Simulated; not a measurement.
The system is Zr.

```xyz
2
Lattice="3.2320 0.0000 0.0000 -1.6160 2.7990 0.0000 0.0000 0.0000 5.1470" Properties=species:S:1:pos:R:3 pbc="T T T"
Zr    1.6160    0.9330    3.8603
Zr    0.0000    1.8660    1.2868
```

Base run:

- Program: an electronic-structure code
- Functional: r2SCAN
- Potentials or basis: all-electron LAPW, scalar-relativistic
- Cutoff: 174 eV (chosen from the basis error)
- Basis error allowed: 0.001 eV/atom
- k mesh: 9 × 9 × 5
- Occupations: fermi-dirac, width 0.05 eV
- Spin: no spin polarisation

Its results: pressure 0.9 GPa.

**Question.** The run is repeated on the same cell with these changes: functional from r2SCAN to PBEsol. What comes out?

**Answer.** Pressure -3.3 GPa.

Run times: of two timed runs behind this, the shorter needed 12 s of wall time and the longer 13 s, on one thread of Arm Neoverse V1 or Arm Neoverse V2. Shared hosts; development build.
